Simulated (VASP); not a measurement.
# HfS2 in VASP: a series of runs

Runs on HfS2. Level: PBE. Tasks: single point.

Everything below comes from runs of VASP 6.6.1. Logs are shortened: lines on timing, memory, paths and dates and some standing lists are left out, and cuts for length are marked.

## Step 1: Starting point

The cell holds a slab with vacuum, 3 atoms: a = 3.640 Å, b = 3.640 Å, c = 14.859 Å, α = 90.00°, β = 90.00°, γ = 120.00°.

## Step 2: Single point, PBE

INCAR reads:

```
  ALGO = Normal
  DIPOL = 0.5 0.5 0.500
  EDIFF = 1E-7
  ENCUT = 460
  GGA = PE
  IDIPOL = 3
  ISIF = 2
  ISMEAR = 0
  LASPH = T
  LCHARG = F
  LDIPOL = T
  LREAL = F
  LVACPOTAV = T
  LVHAR = T
  LWAVE = F
  NBANDS = 22
  NELM = 120
  PREC = Accurate
  SIGMA = 0.05
```

KPOINTS reads:

```
k-points
0
Gamma
  5 5 1
```

POSCAR reads:

```
HfS2
1.0
    3.6396641800      0.0000000000      0.0000000000
   -1.8198320900      3.1520416400      0.0000000000
    0.0000000000      0.0000000000     14.8588062136
S Hf
2 1
Direct
    0.6666666667      0.3333333333      0.4038009456
    0.3333333333      0.6666666667      0.5961990544
    0.0000000000      0.0000000000      0.5000000000
```

Potentials or basis: VASP PAW PBE potentials, release 64 (S, Hf_pv).

Run with:

```bash
$ cat potpaw_PBE.64/S/POTCAR potpaw_PBE.64/Hf_pv/POTCAR > POTCAR
$ mpirun -np 1 vasp_std > vasp.out
```

OUTCAR:

```text
EDIFF = 1E-7
   ENCUT = 460
   GGA = PE
   ISIF = 2
   ISMEAR = 0
   LASPH = T
   LREAL = F
   NELM = 120
   PREC = Accurate

 Found      5 irreducible k-points:

 Following reciprocal coordinates:
            Coordinates               Weight
  0.000000  0.000000  0.000000      1.000000
  0.200000 -0.000000  0.000000      6.000000
  0.400000 -0.000000  0.000000      6.000000
  0.200000  0.200000  0.000000      6.000000
  0.400000  0.200000  0.000000      6.000000
   k-points           NKPTS =      5   k-points in BZ     NKDIM =      5   number of bands    NBANDS=     22
   number of dos      NEDOS =    301   number of ions     NIONS =      3
   total plane-waves  NPLWV =  84672
   dimension x,y,z NGX =    28 NGY =   28 NGZ =  108
   dimension x,y,z NGXF=    56 NGYF=   56 NGZF=  216
   ions per type =               2   1
   NGX,Y,Z   is equivalent  to a cutoff of  12.79, 12.79, 12.08 a.u.
   NGXF,Y,Z  is equivalent  to a cutoff of  25.58, 25.58, 24.17 a.u.
 SYSTEM =  unknown system
   PREC   = accura    normal or accurate (medium, high low for compatibility)
   ISTART =      0    job   : 0-new  1-cont  2-samecut
   ICHARG =      2    charge: 1-file 2-atom 10-const
   ISPIN  =      1    spin polarized calculation?
   LNONCOLLINEAR =      F non collinear calculations
   LSORBIT =      F    spin-orbit coupling
   LASPH  =      T    aspherical Exc in radial PAW
   ENCUT  =  460.0 eV  33.81 Ry    5.81 a.u.   6.36  6.36 25.98*2*pi/ulx,y,z
   NELM   =    120;   NELMIN=  2; NELMDL= -5     # of ELM steps
   EDIFF  = 0.1E-06   stopping-criterion for ELM
   LREAL  =      F    real-space projection
   EDIFFG = 0.1E-05   stopping-criterion for IOM
   NSW    =      0    number of steps for IOM
   IBRION =     -1    ionic relax: 0-MD 1-quasi-New 2-CG
   NFREE  =      0    steps in history (QN), initial steepest desc. (CG)
   ISIF   =      2    stress and relaxation
   ISYM   =      2    0-nonsym 1-usesym 2-fastsym
   POTIM  = 0.5000    time-step for ionic-motion
   TEBEG  =    0.0;   TEEND  =   0.0 temperature during run
   PSTRESS=    0.0 pullay stress
   NELECT =      22.0000    total number of electrons
   NUPDOWN=      -1.0000    fix difference up-down
   EMIN   =  10.00;   EMAX   =-10.00  energy-range for DOS
   EFERMI =   0.00;   METHOD = LEGACY
   ISMEAR =     0;   SIGMA  =   0.05  broadening in eV -4-tet -1-fermi 0-gaus
   EFERMI_NEDOS =   21; number of points for ismear=-14 and -15
   IALGO  =     38    algorithm
   IMIX   =      4    mixing-type and parameters
     AMIX     =   0.40;   BMIX     =  1.00
     AMIX_MAG =   1.60;   BMIX_MAG =  1.00
  volume/ion in A,a.u.               =      56.82       383.45
  Fermi-wavevector in a.u.,A,eV,Ry     =   0.827313  1.563395  9.312470  0.684447
  Thomas-Fermi vector in A             =   1.939496
   LORBIT       =      0    0 simple, 1 ext, 2 COOP (PROOUT), +10 PAW based schemes
   GGA     = PE    functional components
   LHFCALC =     F    Hartree Fock is set to
   AEXX    =    0.0000 exact exchange contribution
   IVDW    =     0    specifies the selected vdW correction
   LEPSILON=     F    determine dielectric tensor
   LRPA    =     F    only Hartree local field effects (RPA)
 non-spin polarized calculation
 Gauss-broadening in eV      SIGMA  =   0.05
  energy-cutoff  :      460.00
  volume of cell :      170.47
 maximum number of plane-waves:      3829
 NGX is ok and might be reduce to    28
   NGX = 13   NGY = 13   NGZ = 51

 dipolmoment           0.000000      0.000000     -0.000000 electrons x Angstroem

 number of electron      21.9999999 magnetization

 dipolmoment           0.000000      0.000000      0.000000 electrons x Angstroem

 Free energy of the ion-electron system (eV)
  ---------------------------------------------------
  ext. energy  EPLUGINS =         0.00000000
  ---------------------------------------------------
  free energy    TOTEN  =       -22.89248349 eV

  energy without entropy =      -22.89248349  energy(sigma->0) =      -22.89248349

 E-fermi :  -2.4088     XC(G=0):  -4.4089

 val. band max:       -2.6432790024   @ k =   0.0000   0.0000   0.0000
 cond. band min:      -1.2509701761   @ k =   0.4000  -0.0000   0.0000
 fundamental gap:      1.3923088263
 Fermi energy:        -2.4087712144

 k-point     1 :       0.0000    0.0000    0.0000
  band No.  band energies     occupation
      1     -33.2974      2.00000
      2     -33.1765      2.00000
      3     -33.1765      2.00000
      4     -15.4573      2.00000
      5     -14.0211      2.00000
      6      -6.6654      2.00000
[... 14 lines left out ...]
     21       6.0848      0.00000
     22       6.9750      0.00000

 k-point     2 :       0.2000   -0.0000    0.0000
  band No.  band energies     occupation
      1     -33.2849      2.00000
      2     -33.2421      2.00000
      3     -33.1913      2.00000
      4     -15.0287      2.00000
      5     -14.0561      2.00000
      6      -6.2480      2.00000
[... 14 lines left out ...]
     21       6.1797      0.00000
     22       6.7251      0.00000

 k-point     3 :       0.4000   -0.0000    0.0000
  band No.  band energies     occupation
      1     -33.3467      2.00000
      2     -33.2638      2.00000
      3     -33.2152      2.00000
      4     -14.3705      2.00000
      5     -13.9498      2.00000
      6      -7.0702      2.00000
[... 14 lines left out ...]
     21       7.0660      0.00000
     22       7.3455      0.00000

 k-point     4 :       0.2000    0.2000    0.0000
  band No.  band energies     occupation
      1     -33.3095      2.00000
      2     -33.2685      2.00000
      3     -33.2278      2.00000
      4     -14.4041      2.00000
      5     -14.0871      2.00000
      6      -6.2861      2.00000
[... 14 lines left out ...]
     21       6.7421      0.00000
     22       6.8988      0.00000

 k-point     5 :       0.4000    0.2000    0.0000
  band No.  band energies     occupation
      1     -33.3412      2.00000
      2     -33.2604      2.00000
      3     -33.2577      2.00000
      4     -14.1536      2.00000
      5     -13.9044      2.00000
      6      -6.9122      2.00000
[... 14 lines left out ...]
     21       7.3718      0.00000
     22       7.4910      0.00000

------------------------ aborting loop because EDIFF is reached ----------------------------------------

  FORCE on cell =-STRESS in cart. coord.  units (eV):
  Direction    XX          YY          ZZ          XY          YZ          ZX
  --------------------------------------------------------------------------------------
  -------------------------------------------------------------------------------------
  Total        0.5347708      0.5347708      0.5044070      0.0000000     -0.0000000     -0.0000000
  in kB        5.0262150      5.0262150      4.7408316      0.0000000     -0.0000000     -0.0000000
  external PRESSURE =       4.9310872 kB  Pullay stress =       0.0000000 kB

 VOLUME and BASIS-vectors are now :
 -----------------------------------------------------------------------------
  energy-cutoff  :      460.00
  volume of cell :      170.47
      direct lattice vectors                 reciprocal lattice vectors
     3.639664180  0.000000000  0.000000000     0.274750623  0.158627346  0.000000000
    -1.819832090  3.152041640  0.000000000     0.000000000  0.317254692  0.000000000
     0.000000000  0.000000000 14.858806214     0.000000000  0.000000000  0.067300158

 POSITION                                       TOTAL-FORCE (eV/Angst)
 -----------------------------------------------------------------------------------
      1.81983      1.05068      6.00000         0.000000      0.000000     -0.186481
     -0.00000      2.10136      8.85881        -0.000000     -0.000000      0.186481
      0.00000      0.00000      7.42940         0.000000      0.000000      0.000000
 -----------------------------------------------------------------------------------
    total drift:                                0.000000     -0.000000      0.000000

  FREE ENERGIE OF THE ION-ELECTRON SYSTEM (eV)
  ---------------------------------------------------
  free  energy   TOTEN  =       -22.8924834889 eV

  energy  without entropy=      -22.8924834889  energy(sigma->0) =      -22.89248349

 vacuum level on the upper side and lower side of the slab         3.748         3.748
```

stdout:

```text
POSCAR found type information on POSCAR S Hf
 POSCAR found :  2 types and       3 ions
 scaLAPACK will be used
 LDA part: xc-table for (Slater+PW92), standard interpolation
 POSCAR, INCAR and KPOINTS ok, starting setup
 FFT: planning ... GRIDC
 FFT: planning ... GRID_SOFT
 FFT: planning ... GRID
 WAVECAR not read
 entering main loop
 -----------------------------------------------------------------------------
|                                                                             |
|           W    W    AA    RRRRR   N    N  II  N    N   GGGG   !!!           |
|           W    W   A  A   R    R  NN   N  II  NN   N  G    G  !!!           |
|           W    W  A    A  R    R  N N  N  II  N N  N  G       !!!           |
|           W WW W  AAAAAA  RRRRR   N  N N  II  N  N N  G  GGG   !            |
|           WW  WW  A    A  R   R   N   NN  II  N   NN  G    G                |
|           W    W  A    A  R    R  N    N  II  N    N   GGGG   !!!           |
|                                                                             |
|     Did not find any points to average over, which means that no vacuum     |
|     field-free region was found. Please increase the size of  your cell     |
|     in the dimension of the dipole correction to obtain accurate            |
|     workfunction values.                                                    |
|                                                                             |
 -----------------------------------------------------------------------------
```

Run time: 16 s. Hardware: 1 thread of Intel Xeon 6975P-C (Granite Rapids), shared host; peak memory 0.26 GiB.

These settings aren't checked as converged: the numbers below hold their error.

Results:

* Free energy: -22.8925 eV
* Largest force: 0.186 eV/Å
* Band gap on the k mesh: 1.39 eV, indirect (least direct gap 2.07 eV)
* Ionisation potential of the upper face: 6.39 eV

Caveat: spin-orbit coupling is left out, which moves the levels of the heavy elements.

## Step 3: Single point, PBE

This run uses another cell than the first one, of 68.29 Å³/atom, 1.202 times its volume.

INCAR is that of step 2.

KPOINTS is that of step 2.

POSCAR reads:

```
HfS2
1.0
    3.6396641800      0.0000000000      0.0000000000
   -1.8198320900      3.1520416400      0.0000000000
    0.0000000000      0.0000000000     17.8588062136
S Hf
2 1
Direct
    0.6666666667      0.3333333333      0.4199608815
    0.3333333333      0.6666666667      0.5800391185
    0.0000000000      0.0000000000      0.5000000000
```

Potentials or basis: VASP PAW PBE potentials, release 64 (S, Hf_pv).

Run with:

```bash
$ cat potpaw_PBE.64/S/POTCAR potpaw_PBE.64/Hf_pv/POTCAR > POTCAR
$ mpirun -np 1 vasp_std > vasp.out
```

Wall time 22 s (1 thread of Intel Xeon 6975P-C (Granite Rapids), shared host); peak memory 0.29 GiB.

These settings aren't checked as converged: the numbers below hold their error.

What came out:

| Property | Result |
| --- | --- |
| Free energy | -22.8924 eV |
| Largest force | 0.186 eV/Å |
| Band gap on the k mesh | 1.39 eV, indirect (least direct gap 2.07 eV) |
| Ionisation potential of the upper face | 6.39 eV |

Caveat: spin-orbit coupling is left out, which moves the levels of the heavy elements.

## Step 4: Single point, PBE

Changes to INCAR since step 3:

```diff
@@ -3,3 +3,3 @@
   EDIFF = 1E-7
-  ENCUT = 460
+  ENCUT = 400
   GGA = PE
```

KPOINTS reads:

```
k-points
0
Gamma
  7 7 1
```

POSCAR reads:

```
HfS2
1.0
    3.6396641800      0.0000000000      0.0000000000
   -1.8198320900      3.1520416400      0.0000000000
    0.0000000000      0.0000000000     14.8588062136
S Hf
2 1
Direct
    0.6666666667      0.3333333333      0.4038009456
    0.3333333333      0.6666666667      0.5961990544
    0.0000000000      0.0000000000      0.5000000000
```

Run with:

```bash
$ cat potpaw_PBE.64/S/POTCAR potpaw_PBE.64/Hf_pv/POTCAR > POTCAR
$ mpirun -np 1 vasp_std > vasp.out
```

It took 13 s on 1 thread of Intel Xeon 6975P-C (Granite Rapids), shared host; peak memory 0.22 GiB.

These settings aren't checked as converged: the numbers below hold their error.

Results:

* Free energy: -22.9155 eV
* Largest force: 0.200 eV/Å
* Band gap on the k mesh: 1.37 eV, indirect (least direct gap 2.09 eV)
* Ionisation potential of the upper face: 6.40 eV

Caveat: spin-orbit coupling is left out, which moves the levels of the heavy elements.

## Step 5: Single point, PBE

This run uses another cell than the first one, of 49.17 Å³/atom, 0.865 times its volume.

Changes to INCAR since step 4:

```diff
@@ -1,5 +1,4 @@
   ALGO = Normal
-  DIPOL = 0.5 0.5 0.500
   EDIFF = 1E-7
-  ENCUT = 400
+  ENCUT = 460
   GGA = PE
@@ -10,3 +9,2 @@
   LCHARG = F
-  LDIPOL = T
   LREAL = F
```

KPOINTS is that of step 4.

POSCAR reads:

```
HfS2
1.0
    3.6396641800      0.0000000000      0.0000000000
   -1.8198320900      3.1520416400      0.0000000000
    0.0000000000      0.0000000000     12.8588062136
S Hf
2 1
Direct
    0.6666666667      0.3333333333      0.3888385840
    0.3333333333      0.6666666667      0.6111614160
    0.0000000000      0.0000000000      0.5000000000
```

Run with:

```bash
$ cat potpaw_PBE.64/S/POTCAR potpaw_PBE.64/Hf_pv/POTCAR > POTCAR
$ mpirun -np 1 vasp_std > vasp.out
```

It took 18 s on 1 thread of Intel Xeon 6975P-C (Granite Rapids), shared host; peak memory 0.24 GiB.

These settings aren't checked as converged: the numbers below hold their error.

Results:

* Free energy: -22.9165 eV
* Largest force: 0.198 eV/Å
* Band gap on the k mesh: 1.37 eV, indirect (least direct gap 2.09 eV)

Caveat: spin-orbit coupling is left out, which moves the levels of the heavy elements.

## Step 6: Single point, PBE

Changes to INCAR since step 5:

```diff
@@ -1,2 +1,3 @@
   ALGO = Normal
+  DIPOL = 0.5 0.5 0.500
   EDIFF = 1E-7
@@ -9,2 +10,3 @@
   LCHARG = F
+  LDIPOL = T
   LREAL = F
@@ -16,2 +18,2 @@
   PREC = Accurate
-  SIGMA = 0.05
+  SIGMA = 0.2
```

KPOINTS is that of step 5.

POSCAR reads:

```
HfS2
1.0
    3.6396641800      0.0000000000      0.0000000000
   -1.8198320900      3.1520416400      0.0000000000
    0.0000000000      0.0000000000     14.8588062136
S Hf
2 1
Direct
    0.6666666667      0.3333333333      0.4038009456
    0.3333333333      0.6666666667      0.5961990544
    0.0000000000      0.0000000000      0.5000000000
```

Potentials or basis: VASP PAW PBE potentials, release 64 (S, Hf_pv).

Run with:

```bash
$ cat potpaw_PBE.64/S/POTCAR potpaw_PBE.64/Hf_pv/POTCAR > POTCAR
$ mpirun -np 1 vasp_std > vasp.out
```

Run time: 22 s. Hardware: 1 thread of Intel Xeon 6975P-C (Granite Rapids), shared host; peak memory 0.26 GiB.

These settings aren't checked as converged: the numbers below hold their error.

Results:

- Free energy: -22.9164 eV
- Largest force: 0.198 eV/Å
- Band gap on the k mesh: 1.37 eV, indirect (least direct gap 2.09 eV)
- Ionisation potential of the upper face: 6.40 eV

Caveat: spin-orbit coupling is left out, which moves the levels of the heavy elements.
